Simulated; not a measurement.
# InTe: the cost of one run

Computed with an electronic-structure code (DFT, scalar-relativistic, functionals as named in each step, unless a step's input says otherwise).

### Step 1. The starting structure

It takes space group Pm-3m (No. 221, cubic). Conventional cell: a = 3.610 Å, b = 3.610 Å, c = 3.610 Å, α = 90.00°, β = 90.00°, γ = 90.00°. Around In (site symmetry m-3m) lie 8 Te at 3.13 Å. Te (site symmetry m-3m) is surrounded by 8 In at 3.13 Å.

Structure file:

```
In Te
1.0
     3.61000    0.00000    0.00000
     0.00000    3.61000    0.00000
     0.00000    0.00000    3.61000
In Te
1 1
Direct
  0.00000 0.00000 0.00000
  0.50000 0.50000 0.50000
```

Atoms are numbered in the order of the input: In1, Te2.

### Step 2. LDA, LAPW

Contents of input.yaml:

```yaml
crystal:
  lattice:
    - [3.61, 0.0, 0.0]
    - [0.0, 3.61, 0.0]
    - [0.0, 0.0, 3.61]
  atoms:
    - { symbol: In, position: [0.0, 0.0, 0.0] }
    - { symbol: Te, position: [0.5, 0.5, 0.5] }
kpoints:
  mp_grid: { grid: [10, 10, 10] }
  band_path:
    path:
      - [0.0, 0.0, 0.0]
      - [0.0, 0.5, 0.0]
      - [0.5, 0.5, 0.0]
      - [0.0, 0.0, 0.0]
      - [0.5, 0.5, 0.5]
      - [0.0, 0.5, 0.0]
      - [0.5, 0.5, 0.5]
      - [0.5, 0.5, 0.0]
    npoints: 5
scf:
  occupations: { method: fermi_dirac, width: 0.05 }
hamiltonian:
  xc: lda
  pseudopotentials: { kind: all_electron, lapw: { basis_error: 0.001 } }
output:
  forces: true
  stress: true
  eigenvalues: true
```

Command:

```console
$ dft run input.yaml --threads 1 --pin off --max-ram 2048MiB --backend cpu --events-out ev --progress --plain --runs-dir out
```

What time and memory should one allow on 1 thread of Intel Xeon Platinum 8375C at 2.90GHz (Ice Lake), shared host?

About 22 s, with a peak of 0.4 GiB.
